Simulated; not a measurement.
# Zn₃P₂ (Pn-3m)

The calculation used an electronic-structure code, DFT r2SCAN, scalar-relativistic, plane waves, PAW.

Plane waves to 500 eV, a k mesh through Γ of 6×6×6 on the computed 10-atom cell and Gaussian smearing (0.10 eV); no spin polarisation.

The structure is relaxed at this level of theory with its symmetry kept. Whether it is the stable form of this composition wasn't checked.

```yaml
crystal:
  lattice:
    - [5.64657, 0.00000, 0.00000]
    - [0.00000, 5.64657, 0.00000]
    - [0.00000, 0.00000, 5.64657]
  atoms:
    - { symbol: Zn, position: [0.00000, 0.50000, 0.50000] }
    - { symbol: Zn, position: [0.00000, 0.50000, 0.00000] }
    - { symbol: Zn, position: [0.50000, 0.00000, 0.50000] }
    - { symbol: Zn, position: [0.00000, 0.00000, 0.50000] }
    - { symbol: Zn, position: [0.50000, 0.00000, 0.00000] }
    - { symbol: Zn, position: [0.50000, 0.50000, 0.00000] }
    - { symbol: P, position: [0.25000, 0.25000, 0.25000] }
    - { symbol: P, position: [0.25000, 0.75000, 0.75000] }
    - { symbol: P, position: [0.75000, 0.75000, 0.25000] }
    - { symbol: P, position: [0.75000, 0.25000, 0.75000] }
```

(1) Formation energy from the elements' standard states (uncorrected)?

(2) Density of states at the Fermi level?

(3) Löwdin character within 0.5 eV of the Fermi level?

(4) Bulk modulus?

(5) Its pressure derivative?

(6) Bader charges (e)?

Results:

(1) -0.081 eV/atom.

(2) 0.10 states/eV per cell (so small that it hangs on the mesh: a semimetal, or crossings between mesh points).

(3) P 3p 70 %, Zn 4s 19 %, unprojected 6 %.

(4) 81 GPa.

(5) 4.5.

(6) Zn (6 in the cell) 0.69, P (4 in the cell) -1.03.

Cost: 9 runs of about 8.8 core-minutes in all, on Arm Neoverse V2 (shared hosts).